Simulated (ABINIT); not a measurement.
# TaRu (P4/mmm) in ABINIT: band structure with PBEsol

Aim: the band structure of TaRu with PBEsol.

All numbers are computed with ABINIT 10.8.3 (patched build); they aren't measurements. Logs are shortened: lines on timing, memory, paths and dates and some standing lists are left out, and cuts for length are marked. The log counts tension as positive stress, the text compression.

## (1) Starting point

The structure is tetragonal, space group P4/mmm (No. 123). The conventional cell has a = 3.053 Å, b = 3.053 Å, c = 3.389 Å, α = 90.00°, β = 90.00°, γ = 90.00°. Ta (site symmetry 4/mmm) is surrounded by 8 Ru at 2.74 Å and 4 Ta at 3.05 Å. Ru (site symmetry 4/mmm) is surrounded by 8 Ta at 2.74 Å and 4 Ru at 3.05 Å.

## (2) Band structure, PBEsol

Contents of run.abi:

```
# Datasets: ground state, then fixed potential
ndtset 2

# Pseudopotentials
pp_dirpath "./"
pseudos "Ta.upf, Ru.upf"

# Structure
acell 3*1.0 Angstrom
rprim
     3.0530000000     0.0000000000     0.0000000000
     0.0000000000     3.0530000000     0.0000000000
     0.0000000000     0.0000000000     3.3890000000
ntypat 2
znucl 73 44
natom 2
typat 1 2
xred
     0.5000000000     0.5000000000     0.5000000000
     0.0000000000     0.0000000000     0.0000000000

# Plane-wave basis
ecut 1142.878222 eV

# Exchange and correlation
ixc -116133

# Bands and occupations
occopt 3
tsmear 0.00183747

# SCF cycle
nstep 100

# Output
iomode 3
prtwf 0
prteig 0
prtebands 0
prtden1 1

# Dataset 1
kptopt1 1
ngkpt1 9 9 8
nshiftk1 1
shiftk1 0.0 0.0 0.0
nband1 19
tolvrs1 1.0e-10

# Dataset 2: bands along G-X-M-G-Z-R-A-Z
iscf2 -2
getden2 1
nband2 25
nbdbuf2 4
tolwfr2 1.0e-11
kptopt2 -7
ndivsm2 6
prteig2 1
kptbounds2
     0.0000000000     0.0000000000     0.0000000000
     0.0000000000     0.5000000000     0.0000000000
     0.5000000000     0.5000000000     0.0000000000
     0.0000000000     0.0000000000     0.0000000000
     0.0000000000     0.0000000000     0.5000000000
     0.0000000000     0.5000000000     0.5000000000
     0.5000000000     0.5000000000     0.5000000000
     0.0000000000     0.0000000000     0.5000000000
```

Potentials or basis: PseudoDojo NC SR PBEsol v0.4.1 standard.

Run with:

```sh
> abinit run.abi > log 2>&1
```

run.abo:

```text
.Version 10.8.3 of ABINIT
 DATASET    1 : space group P4/m m m (#123); Bravais tP (primitive tetrag.)
================================================================================
 Values of the parameters that define the memory need for DATASET  1.
     intxc =       0    ionmov =       0      iscf =       7    lmnmax =       8
     lnmax =       8     mgfft =      40  mpssoang =       4    mqgrid =    3001
     natom =       2  nloc_mem =       1    nspden =       1   nspinor =       1
    nsppol =       1      nsym =      16    n1xccc =    2501    ntypat =       2
    occopt =       3   xclevel =       2
       mpw =        2802          nfft =       51840          nkpt =          75
================================================================================
================================================================================

 DATASET    2 : space group P4/m m m (#123); Bravais tP (primitive tetrag.)
================================================================================
 Values of the parameters that define the memory need for DATASET  2.
     intxc =       0    ionmov =       0      iscf =      -2    lmnmax =       8
     lnmax =       8     mgfft =      40  mpssoang =       4    mqgrid =    3001
     natom =       2  nloc_mem =       1    nspden =       1   nspinor =       1
    nsppol =       1      nsym =      16    n1xccc =    2501    ntypat =       2
    occopt =       3   xclevel =       2
       mpw =        2802          nfft =       51840          nkpt =          53
================================================================================
================================================================================

--------------------------------------------------------------------------------
------------- Echo of variables that govern the present computation ------------
--------------------------------------------------------------------------------
 -outvars: echo values of preprocessed input variables --------
            acell      1.8897261259E+00  1.8897261259E+00  1.8897261259E+00 Bohr
              amu      1.80947900E+02  1.01070000E+02
             ecut      4.20000000E+01 Hartree
           getden1          0
           getden2          1
             iscf1          7
             iscf2         -2
                       outvar_i_n : Printing only first  50 k-points.
              ixc     -116133
           jdtset        1    2
                       outvar_i_n : Printing only first  50 k-points.
           kptopt1          1
           kptopt2         -7
         kptrlatt        9    0    0      0    9    0      0    0    8
          kptrlen1     5.12342547E+01
          kptrlen2     3.00000000E+01
            natom           2
            nband1         19
            nband2         25
[... 779 lines left out ...]
cartesian_forces: null
force_length_stats: {min: null, max: null, mean: null, }
...

 Integrated electronic density in atomic spheres:
 ------------------------------------------------
 Atom  Sphere_radius  Integrated_density
    1        2.00000          9.21303410
    2        2.00000         12.93550244
================================================================================

 ----iterations are completed or convergence reached----

 Mean square residual over all n,k,spin=   46.052E-13; max=  99.711E-13
 reduced coordinates (array xred) for    2 atoms
       0.500000000000      0.500000000000      0.500000000000
       0.000000000000      0.000000000000      0.000000000000

 cartesian coordinates (angstrom) at end:
    1      1.52650000000000     1.52650000000000     1.69450000000000
    2      0.00000000000000     0.00000000000000     0.00000000000000
 length scales=  1.889726125908  1.889726125908  1.889726125908 bohr
              =  1.000000000000  1.000000000000  1.000000000000 angstroms
 Eigenvalues (hartree) for nkpt=  53  k points:
 kpt#   1, nband= 25, wtk=  1.00000, kpt=  0.0000  0.0000  0.0000 (reduced coord)
  -2.09414   -1.92930   -0.99282   -0.99073   -0.99073   -0.69439   -0.68940   -0.68940
   0.26467    0.36875    0.37696    0.49746    0.49746    0.52908    0.60067    0.64995
   0.74381    0.74790    0.74790    0.82204    0.92570    0.92570    1.10314    1.17224
   1.18362
 kpt#   2, nband= 25, wtk=  1.00000, kpt=  0.0000  0.0714  0.0000 (reduced coord)
  -2.09412   -1.92927   -0.99276   -0.99101   -0.99069   -0.69439   -0.69029   -0.68936
   0.26926    0.37155    0.38015    0.49651    0.49903    0.52787    0.60156    0.64712
   0.72189    0.73098    0.74467    0.85222    0.91003    0.94330    1.11140    1.16755
   1.18102
 kpt#   3, nband= 25, wtk=  1.00000, kpt=  0.0000  0.1429  0.0000 (reduced coord)
  -2.09405   -1.92918   -0.99261   -0.99178   -0.99058   -0.69437   -0.69276   -0.68928
   0.28264    0.37919    0.38979    0.49406    0.50362    0.52463    0.60090    0.64228
   0.68071    0.70255    0.73552    0.87320    0.90584    0.98597    1.13546    1.15861
   1.20661
 kpt#   4, nband= 25, wtk=  1.00000, kpt=  0.0000  0.2143  0.0000 (reduced coord)
  -2.09394   -1.92905   -0.99290   -0.99239   -0.99042   -0.69629   -0.69435   -0.68915
[... 234 lines left out ...]
  -2.09385   -1.92908   -0.99412   -0.99112   -0.99093   -0.70086   -0.69158   -0.69119
   0.38865    0.41325    0.44311    0.47295    0.50959    0.51387    0.55447    0.57581
   0.61802    0.68053    0.69158    0.72592    1.07573    1.10275    1.15684    1.20193
   1.26378
 kpt#  52, nband= 25, wtk=  1.00000, kpt=  0.0556  0.0556  0.5000 (reduced coord)
  -2.09393   -1.92923   -0.99407   -0.99052   -0.99047   -0.70148   -0.69028   -0.69017
   0.38282    0.40804    0.44137    0.48383    0.51488    0.53014    0.53899    0.58003
   0.61520    0.63861    0.69565    0.70502    1.12194    1.12560    1.17870    1.20600
   1.25222
 kpt#  53, nband= 25, wtk=  1.00000, kpt=  0.0000  0.0000  0.5000 (reduced coord)
  -2.09395   -1.92928   -0.99405   -0.99031   -0.99031   -0.70171   -0.68983   -0.68983
   0.38071    0.40621    0.44086    0.49203    0.51736    0.51736    0.55384    0.58551
   0.61405    0.61405    0.69706    0.69720    1.13002    1.17100    1.18801    1.20630
   1.20630

== END DATASET(S) ==============================================================
================================================================================

 -outvars: echo values of variables after computation  --------
            acell      1.8897261259E+00  1.8897261259E+00  1.8897261259E+00 Bohr
           etotal1    -1.6612729730E+02
            fcart1    -0.0000000000E+00 -0.0000000000E+00 -0.0000000000E+00
                      -0.0000000000E+00 -0.0000000000E+00 -0.0000000000E+00
            rprim      3.0530000000E+00  0.0000000000E+00  0.0000000000E+00
                       0.0000000000E+00  3.0530000000E+00  0.0000000000E+00
                       0.0000000000E+00  0.0000000000E+00  3.3890000000E+00
           strten1     1.7556260933E-04  1.7556260933E-04  1.4468011817E-04
                       0.0000000000E+00  0.0000000000E+00  0.0000000000E+00
           xangst      1.5265000000E+00  1.5265000000E+00  1.6945000000E+00
                       0.0000000000E+00  0.0000000000E+00  0.0000000000E+00
             xred      5.0000000000E-01  5.0000000000E-01  5.0000000000E-01
                       0.0000000000E+00  0.0000000000E+00  0.0000000000E+00
 Calculation completed.
```

It took 3.5 min on 1 thread of Arm Neoverse V1, shared host; peak memory 0.13 GiB.

What came out:

```
Free energy                                           : -4520.5541 eV
Pressure                                              : -4.9 GPa
Band gap on the k mesh                                : none (metal or under the smearing width)
Valence electrons inside the program's atomic spheres : Ta 9.21; Ru 12.94
```

Stress tensor (GPa, compression positive):
```
-5.17  0.00  0.00
 0.00 -5.17  0.00
 0.00  0.00 -4.26
```

Levels at the corners of the path, in eV from the Fermi level:
```csv
point,band 12,band 13,band 14,band 15,band 16,band 17,band 18,band 19
Γ,-2.40,-2.40,-1.54,0.41,1.75,4.31,4.42,4.42
X,-2.62,-2.08,-2.02,-1.24,-0.70,0.45,1.62,2.42
M,-4.58,0.22,1.09,1.31,1.31,2.94,4.64,4.64
Γ,-2.40,-2.40,-1.54,0.41,1.75,4.31,4.42,4.42
Z,-2.54,-1.85,-1.85,-0.86,0.00,0.78,0.78,3.04
R,-3.48,-0.88,0.50,0.52,0.59,1.06,4.23,4.30
A,-3.25,-2.60,-2.60,-0.39,0.26,3.73,5.13,7.49
Z,-2.54,-1.85,-1.85,-0.86,0.00,0.78,0.78,3.04
```

Caveat: spin-orbit coupling is left out, which moves the levels of the heavy elements.
